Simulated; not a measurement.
# ZrO2: a one-atom displacement scan

Aim: for ZrO2, measure how stiffly atom 3 (O) is held.

Program: an electronic-structure code. Level of theory: DFT r2SCAN, scalar-relativistic, plane waves, PAW. These are calculated values, not measurements.

1 further run of the same task is left out (set aside as unsound or not needed).

### Step 1. Starting point

Symmetry: P4_2/nmc, No. 137, tetragonal system. Conventional cell: a = 3.601 Å, b = 3.601 Å, c = 5.228 Å, α = 90.00°, β = 90.00°, γ = 90.00°. Around Zr (site symmetry -4m2) lie 4 O at 2.07 Å. O (site symmetry 2mm) has 2 Zr at 2.07 Å as nearest neighbours.

Coordinates:

```
CELL_PARAMETERS angstrom
3.60145 0.00000 0.00000
0.00000 3.60145 0.00000
0.00000 0.00000 5.22811
ATOMIC_POSITIONS crystal
Zr 0.00000 0.00000 0.00000
Zr 0.50000 0.50000 0.50000
O 0.00000 0.50000 0.19678
O 0.00000 0.50000 0.69678
O 0.50000 0.00000 0.30322
O 0.50000 0.00000 0.80322
```

This cell was relaxed beforehand with the same method: volume 11.30 Å³/atom, gap on the mesh 4.62 eV.

### Step 2. The reference cell

Reference values: F = -10676.2959 eV; pressure -0.02 GPa; largest force 0.000 eV/Å; gap on the mesh 4.62 eV. It was computed beforehand with the settings of the runs below.

### Step 3. Next: a one-atom displacement scan

Atom 3 (O) is moved by x along the Cartesian unit vector (0.000, 0.000, 1.000); the cell and all other atoms stay fixed. Forces below are components along that vector, summed over the moved atoms. In a periodic cell its images move with it.

### Step 4. At x = -0.200 Å

File input.yaml:

```yaml
crystal:
  lattice:
    - [3.6014526702, 0.0, 0.0]
    - [0.0, 3.6014526702, 0.0]
    - [0.0, 0.0, 5.2281148382]
  atoms:
    - { symbol: Zr, position: [0.0, 0.0, 0.0] }
    - { symbol: Zr, position: [0.5, 0.5, 0.5] }
    - { symbol: O, position: [0.0, 0.5, 0.1585203389] }
    - { symbol: O, position: [0.0, 0.5, 0.6967750457] }
    - { symbol: O, position: [0.5, 0.0, 0.3032249543] }
    - { symbol: O, position: [0.5, 0.0, 0.8032249543] }
basis:
  ecutwfc: 500
kpoints:
  mp_grid: { grid: [6, 6, 6] }
hamiltonian:
  xc: r2scan
scf:
  occupations: { method: gaussian, width: 0.05 }
output:
  forces: true
  stress: true
  eigenvalues: true
```

Run with:

```console
> dft run input.yaml --threads 1 --pin off --max-ram 2560MiB --backend cpu --events-out ev --progress --plain --runs-dir out
```

### Step 5. x = 0.133 Å

input.yaml: that of step 4 with these lines changed.

```diff
@@ -8,3 +8,3 @@
     - { symbol: Zr, position: [0.5, 0.5, 0.5] }
-    - { symbol: O, position: [0.0, 0.5, 0.1585203389] }
+    - { symbol: O, position: [0.0, 0.5, 0.2222718078] }
     - { symbol: O, position: [0.0, 0.5, 0.6967750457] }
```

### Step 6. Point x = -0.067 Å

input.yaml: that of step 5 with these lines changed.

```diff
@@ -8,3 +8,3 @@
     - { symbol: Zr, position: [0.5, 0.5, 0.5] }
-    - { symbol: O, position: [0.0, 0.5, 0.2222718078] }
+    - { symbol: O, position: [0.0, 0.5, 0.184017101] }
     - { symbol: O, position: [0.0, 0.5, 0.6967750457] }
```

### Step 7. x = 0.200 Å

input.yaml: that of step 6 with these lines changed.

```diff
@@ -8,3 +8,3 @@
     - { symbol: Zr, position: [0.5, 0.5, 0.5] }
-    - { symbol: O, position: [0.0, 0.5, 0.184017101] }
+    - { symbol: O, position: [0.0, 0.5, 0.2350297525] }
     - { symbol: O, position: [0.0, 0.5, 0.6967750457] }
```

(Steps that only read results are left out.)

**Question.** What will these runs give?

As calculated:

```
                                                        quantity        value
force constant along x, from the points at -0.067, 0 and 0.133 Å  13.55 eV/Å²
```

In words: The restoring force grows by 13.55 eV/Å per Å near the site; for the mass of O against a rigid frame that is a vibration of about 480 cm⁻¹. The step of 0.13 Å is wide, so anharmonic terms mix in. The undisturbed cell stays the lowest of the sampled points. The gap on the mesh stays between 4.27 and 4.62 eV.

Timing: 5 of the runs behind this (r2SCAN single point; inputs of 6 atoms) took 30 to 50 s of wall time each (median 46 s), on one thread of Intel Xeon at 2.5 GHz (Skylake/Cascade Lake). The hosts were shared, so the times are rough. The program was a development build.
